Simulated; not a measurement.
# CuCl: response to strain

CuCl is deformed so: equal xx and yy strain of -1 %. What stress and forces result, by LAPW, PAW and all-electron datasets made for the crystal?

Method: DFT LDA, scalar-relativistic.

## (1) The system as given

The structure is cubic, space group F-43m (No. 216). Conventional cell: a = 5.420 Å, b = 5.420 Å, c = 5.420 Å, α = 90.00°, β = 90.00°, γ = 90.00°. Cu (site symmetry -43m) is surrounded by 4 Cl at 2.35 Å. Cl (site symmetry -43m) is surrounded by 4 Cu at 2.35 Å.

Coordinates:

```xyz
2
Lattice="0.0000 2.7101 2.7101 2.7101 0.0000 2.7101 2.7101 2.7101 0.0000" Properties=species:S:1:pos:R:3 pbc="T T T"
Cu    0.0000    0.0000    0.0000
Cl    4.0652    4.0652    4.0652
```

Atoms are numbered in the order of the input: Cu1, Cl2.

## (2) The deformed structure

Space group F-43m before, I-4m2 after.

## (3) Full-potential LAPW

input.yaml reads:

```yaml
crystal:
  lattice:
    - [0.0, 2.682999, 2.7101]
    - [2.682999, 0.0, 2.7101]
    - [2.682999, 2.682999, 0.0]
  atoms:
    - { symbol: Cu, position: [0.0, 0.0, 0.0] }
    - { symbol: Cl, position: [0.75, 0.75, 0.75] }
kpoints:
  mp_grid: { grid: [11, 11, 11] }
  band_path:
    path:
      - [0.0, 0.0, 0.0]
      - [0.5, 0.0, 0.5]
      - [0.75, 0.25, 0.5]
      - [0.5, 0.5, 0.5]
      - [0.0, 0.0, 0.0]
      - [0.5, 0.5, 0.0]
      - [0.6274875, 0.6274875, 0.254975]
      - [0.3725125, 0.3725125, 0.745025]
      - [0.0, 0.0, 0.0]
    npoints: 5
scf:
  occupations: { method: fermi_dirac, width: 0.03 }
hamiltonian:
  xc: lda
  pseudopotentials: { kind: all_electron, lapw: { basis_error: 0.00025 } }
output:
  forces: true
  stress: true
  eigenvalues: true
```

Command:

```sh
dft run input.yaml --threads 1 --pin off --max-ram 3072MiB --backend cpu --events-out ev --progress --plain --runs-dir out
```

The log of the run, shortened:

```text
LAPW: plane waves up to 9.390 Å⁻¹, error target 2.5e-4 eV per atom; small_component_spin mean_spin; Cl in spheres of 1.045 Å, 15 of its electrons in bands, Dirac shells []; Cu in spheres of 1.286 Å, 19 of its electrons in bands, Dirac shells []
[...]
Pseudopotentials: kind: all_electron
Pseudopotential: Cu, LAPW, valence charge 19, Koelling and Harmon's equation, gaussian nucleus
Pseudopotential: Cl, LAPW, valence charge 15, Koelling and Harmon's equation, gaussian nucleus
Functional definition: SPW92
[...]
Crystal: 2 atoms, lattice volume = 39.017 Å³
Basis set: ecut = 335.9400347483576 eV, 537 PW (Γ), exchange–correlation at level 2
Bands: 21, of which v1, the nominal top of the filled ones, is band 17 counted from 1 (16 counted from 0)
Symmetry: 8 space group operations
Space group: I-4m2 (ITA 119), of the structure as read, at distance tolerance 3.4e-5 Å
k-points: 126 of 1331 (time reversal used)
[...]
SCF iter   1: F=—  HF=-57488.573631 eV  |F-HF|=—  |Δ(HF+E_count)|=         —  Δρ=2.34e-2  dr2=2.78e-1  ethr=8.14e-4  ⟨swp⟩=2.0  Hψ=18174  notcnv=0
[...]
the basis was enlarged: its passes take 3.4 MiB over the memory plan, 1 of 1 planned eigensolver slots
[...]
SCF iter   7: F=-57488.327102 eV  HF=-57488.327102 eV  |F-HF|=3.35e-10  |Δ(HF+E_count)|=   1.58e-6  Δρ=6.05e-6  dr2=8.70e-9  ethr=3.93e-9  ⟨swp⟩=2.9  Hψ=7727  notcnv=0
[...]
NSCF: frozen V_eff on 41 k-points
SCF converged after 7 iterations
Free energy (F): -57488.327102 eV
[...]
E sigma→0 (E₀):  -57488.327101 eV
Entropy (-TS):   -0.000002 eV (-0.001 meV/atom)
Fermi energy:    7.723970 eV
[...]
--- Forces (eV/Å), atoms counted from 1 ---
  atom   1  Cu     0.00000000     0.00000000     0.00000000
  atom   2  Cl    -0.00000000     0.00000000    -0.00000000
[...]
--- Stress (GPa, compression-positive) ---
       -5.686944      -0.000000      -0.000000
       -0.000000      -5.686944       0.000000
       -0.000000       0.000000      -5.885044
  P = ⅓ Tr σ = -5.7530 GPa (-57.530 kbar)
--- Band table (eV; the first three rows and the last of 126) ---
  k-point 0: bands = ["-239.0489", "-178.9445", "-178.9427", "-178.9427", "-102.8486", "-60.7177", "-60.7177", "-60.7163", "-9.4309", "2.5513", "2.5681", "2.5681", "5.8703", "5.8843", "7.4680", "7.4818", "7.4818", "7.9041", "14.0550", "14.0731", "14.0731"]
[...]
```

Run time: 52 s. Hardware: 1 thread of Arm Neoverse V2, shared host; peak memory 0.51 GiB.

This run gives: pressure -5.75 GPa; gap 0.42 eV, direct at Γ.

## (4) Frozen-core PAW

input.yaml reads:

```yaml
crystal:
  lattice:
    - [0.0, 2.682999, 2.7101]
    - [2.682999, 0.0, 2.7101]
    - [2.682999, 2.682999, 0.0]
  atoms:
    - { symbol: Cu, position: [0.0, 0.0, 0.0] }
    - { symbol: Cl, position: [0.75, 0.75, 0.75] }
kpoints:
  mp_grid: { grid: [11, 11, 11] }
scf:
  occupations: { method: fermi_dirac, width: 0.03 }
hamiltonian:
  xc: lda
  pseudopotentials: { kind: paw }
output:
  forces: true
  stress: true
  eigenvalues: true
  efg: { contact_densities: true }
```

Command:

```sh
dft run input.yaml --threads 1 --pin off --max-ram 3072MiB --backend cpu --events-out ev --progress --plain --runs-dir out
```

The log of the run, shortened:

```text
[...]
Pseudopotentials: kind: paw
Pseudopotential: Cu, paw, valence charge 19, recommended cutoff 420 eV (normal)
Pseudopotential: Cl, paw, valence charge 7, recommended cutoff 420 eV (normal)
Functional definition: SPW92
[...]
Crystal: 2 atoms, lattice volume = 39.017 Å³
Basis set: ecut = 420 eV, 749 PW (Γ)
Bands: 17, of which v1, the nominal top of the filled ones, is band 13 counted from 1 (12 counted from 0)
Symmetry: 8 space group operations
Space group: I-4m2 (ITA 119), of the structure as read, at distance tolerance 3.4e-5 Å
k-points: 126 of 1331 (time reversal used)
[...]
SCF iter   1: F=—  HF=-7600.509441 eV  |F-HF|=—  |Δ(HF+E_count)|=         —  Δρ=1.63e-2  dr2=5.73e-2  ethr=1.77e-3  ⟨swp⟩=6.0  Hψ=11148  notcnv=0
[...]
  atom   1  Cu     0.00000000     0.00000000     0.00000000
  atom   2  Cl     0.00000000    -0.00000000     0.00000000
[...]
--- Stress (GPa, compression-positive) ---
       -5.703624       0.000000       0.000000
        0.000000      -5.703624       0.000000
        0.000000       0.000000      -5.902094
  P = ⅓ Tr σ = -5.7698 GPa (-57.698 kbar)
--- PAW observables at the nuclei: V_zz in 10²¹ V/m², potentials from the cell's mean, atoms counted from 1 ---
  atom   1  Cu V_zz =    -0.088241   η = 0.0000   by run symmetry: allowed
            electrostatic potential = -3753.832126 V   contact ρ = 146755.121931 e/Å³
  atom   2  Cl V_zz =    +0.232315   η = 0.0000   by run symmetry: allowed
            electrostatic potential = -1774.658535 V   contact ρ = 23905.093552 e/Å³
--- Band table (eV; the first three rows and the last of 126) ---
  k-point 0: bands = ["-103.1819", "-61.0479", "-61.0479", "-61.0463", "-9.7708", "2.2205", "2.2373", "2.2373", "5.5408", "5.5547", "7.1385", "7.1524", "7.1524", "7.5692", "13.7206", "13.7387", "13.7387"]
[...]
```

Run time: 8.1 s. Hardware: 1 thread of Arm Neoverse V2, shared host; peak memory 0.4 GiB.

In short: pressure -5.77 GPa; gap on the k mesh 0.42 eV (an odd mesh misses the zone boundary); Vzz Cu1 -0.09 (η = 0.00), Cl2 0.23 (η = 0.00) (10²¹ V/m²).

## (5) Datasets made for this crystal

Edit input.yaml of step 4 so:

```diff
@@ -14,3 +14,3 @@
   xc: lda
-  pseudopotentials: { kind: paw }
+  pseudopotentials: { kind: all_electron, datasets: crystal }
 output:
```

Command:

```sh
dft run input.yaml --threads 1 --pin off --max-ram 3072MiB --backend cpu --events-out ev --progress --plain --runs-dir out
```

The log of the run, shortened:

```text
[...]
Pseudopotentials: kind: all_electron
Pseudopotential: Cu, paw, valence charge 19, recommended cutoff 300 eV (normal), Koelling and Harmon's equation, gaussian nucleus
Pseudopotential: Cl, paw, valence charge 7, recommended cutoff 300 eV (normal), Koelling and Harmon's equation, gaussian nucleus
Functional definition: SPW92
[...]
Crystal: 2 atoms, lattice volume = 39.017 Å³
Basis set: ecut = 300 eV, 459 PW (Γ)
Bands: 13, of which v1, the nominal top of the filled ones, is band 9 counted from 1 (8 counted from 0)
Symmetry: 8 space group operations
Space group: I-4m2 (ITA 119), of the structure as read, at distance tolerance 3.4e-5 Å
k-points: 126 of 1331 (time reversal used)
[...]
SCF iter   1: F=—  HF=-57488.592785 eV  |F-HF|=—  |Δ(HF+E_count)|=         —  Δρ=4.95e-2  dr2=9.85e-1  ethr=5.85e-3  ⟨swp⟩=2.9  Hψ=9421  notcnv=0
[...]
  atom   1  Cu     0.00000000     0.00000000     0.00000000
  atom   2  Cl     0.00000000     0.00000000     0.00000000
[...]
--- Stress (GPa, compression-positive) ---
       -5.687016      -0.000000      -0.000000
        0.000000      -5.687016       0.000000
        0.000000       0.000000      -5.885201
  P = ⅓ Tr σ = -5.7531 GPa (-57.531 kbar)
  It holds what live shells' own plane waves past their cutoff add
--- PAW observables at the nuclei: V_zz in 10²¹ V/m², potentials from the cell's mean, atoms counted from 1 ---
  atom   1  Cu V_zz =    -0.093658   η = 0.0000   by run symmetry: allowed
            electrostatic potential = -3750.789144 V   contact ρ = 146824.289772 e/Å³
  atom   2  Cl V_zz =    +0.236103   η = 0.0000   by run symmetry: allowed
            electrostatic potential = -1771.519007 V   contact ρ = 23929.486694 e/Å³
--- Band table (eV; the first three rows and the last of 126) ---
  k-point 0: bands = ["-9.4308", "2.5514", "2.5681", "2.5681", "5.8704", "5.8844", "7.4681", "7.4819", "7.4819", "7.9041", "14.0550"]
[...]
```

Run time: 23 s. Hardware: 1 thread of Arm Neoverse V2, shared host; peak memory 0.72 GiB.

In short: pressure -5.75 GPa; gap on the k mesh 0.42 eV (an odd mesh misses the zone boundary); Vzz Cu1 -0.09 (η = 0.00), Cl2 0.24 (η = 0.00) (10²¹ V/m²).

## (6) Side by side

Stress (GPa, compression positive):

| method | xx | yy | zz | yz | xz | xy |
| --- | --- | --- | --- | --- | --- | --- |
| LAPW | -5.69 | -5.69 | -5.89 | 0.00 | 0.00 | 0.00 |
| PAW | -5.70 | -5.70 | -5.90 | 0.00 | 0.00 | 0.00 |
| crystal datasets | -5.69 | -5.69 | -5.89 | 0.00 | 0.00 | 0.00 |

| method | pressure (GPa) | gap on the k mesh (eV) | Vzz Cu1 (10²¹ V/m²) | Vzz Cl2 (10²¹ V/m²) | SCF cycles, all passes |
| --- | --- | --- | --- | --- | --- |
| LAPW | -5.75 | 0.42 | – | – | 7 |
| PAW | -5.77 | 0.42 | -0.09 | 0.23 | 7 |
| crystal datasets | -5.75 | 0.42 | -0.09 | 0.24 | 9 |

## (7) Outcome

| quantity | value |
| --- | --- |
| pressure | LAPW -5.75, PAW -5.77, crystal datasets -5.75 GPa |
| largest shear or deviatoric stress (LAPW) | 0.13 GPa |

In words: The largest part of the stress beyond the pressure is 0.13 GPa in size, in the zz component; the atoms are carried along and not relaxed. No run of the undeformed cell stands beside it, so the pressure holds what the given cell had before the change. PAW: stress within 0.02 GPa of LAPW. Crystal datasets: stress within 0.01 GPa of LAPW.
